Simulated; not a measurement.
## KB6H6, one structure, two calculations

Cell: a COD entry, ions relaxed with PBE at fixed cell.

Space group Fm-3 (No. 202); a = 10.6290 Å.

```
site  Wyckoff  site symmetry       x       y       z
   K       8c            23.  0.2500  0.7500  0.2500
   B      48h            m..  0.5000  0.4167  0.1355
   H      48h            m..  0.5000  0.3588  0.2327
```

One atom of each set is listed; the run and its k-mesh use a cell of 26 atoms with edges of 7.52, 7.52, 7.52 Å.

First run. The numbers come from a DFT calculation (PBE, plane waves and PAW, scalar-relativistic, 420 eV cutoff, Γ-centred 5×5×5 k-points, Fermi–Dirac smearing 0.05 eV).

```
site  V_zz (10²¹ V/m²)     η
   B             -0.73  0.08
   H              1.92  0.06
```

Second run. The same atoms and settings, except that the functional is r2SCAN and the cutoff is 500 eV.

Question: Given the first result, estimate the second.

Answer: 

```
site   V_zz     η  change of V_zz
   B  -0.72  0.09           +0.01
   H   1.91  0.06           -0.01
```

No V_zz moves by more than 0.02. In per cent, |V_zz| changes by -2 on B, -1 on H (all sites that start above 0.5). Sites without a gradient aren't listed.

The entry's hydrogen positions were far off; the other atoms hardly move on relaxation.

Of two timed runs behind this (inputs of 26 atoms), the shorter needed 20 s of wall time and the longer 32 s, on one thread of Intel Xeon 6975P-C (Granite Rapids). Launch command: `dft run input.yaml --threads 1 --pin off --max-ram 2560MiB --backend cpu --events-out ev --progress --plain --runs-dir out`. The hosts were shared, so the times are rough. The program was a development build.
